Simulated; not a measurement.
Input of a run:

Contents of input.yaml:

```yaml
crystal:
  lattice:
    - [4.15692889, 0.0, 0.0]
    - [0.0, 4.15692889, 0.0]
    - [0.0, 0.0, 4.15692889]
  atoms:
    - { symbol: Sn, position: [0.0, 0.0, 0.0] }
    - { symbol: Ti, position: [0.0, 0.5, 0.5] }
    - { symbol: Ti, position: [0.5, 0.0, 0.5] }
    - { symbol: Ti, position: [0.5, 0.5, 0.0] }
hamiltonian:
  xc: pbesol
  pseudopotentials: { kind: paw }
kpoints:
  mp_grid: { grid: [7, 7, 7] }
scf:
  occupations: { method: fermi_dirac, width: 0.05 }
output:
  forces: true
  stress: true
  eigenvalues: true
relax:
  f_tol: 0.01
  max_steps: 40
  cell: { stress_tol: 0.05, p_target: 10.0 }
```

Potentials or basis: built-in PAW.

Launch:

```console
$ dft run input.yaml --threads 2 --pin off --max-ram 5632MiB --backend cpu --events-out ev --progress --plain --runs-dir out
```

(1) Predict the relaxed volume.

(2) Estimate the relaxed cell.

(3) Predict the space group after relaxing (to 0.05 Å).

Answers

(1) 16.21 Å³/atom.

(2) a = 4.017 Å, b = 4.017 Å, c = 4.017 Å, α = 90.00°, β = 90.00°, γ = 90.00°.

(3) Pm-3m (No. 221).

Caveat: the PAW data sets come from PBE, with cores solved anew for the run's functional, which leaves a small shift of forces and pressure.

Run time: the PBEsol cell relaxation behind this (4 atoms in its input) took 5.2 s (wall time) on 2 threads of Intel Xeon 6975P-C (Granite Rapids), with a peak memory of 0.43 GiB. The host was shared with other jobs. The program was a development build.
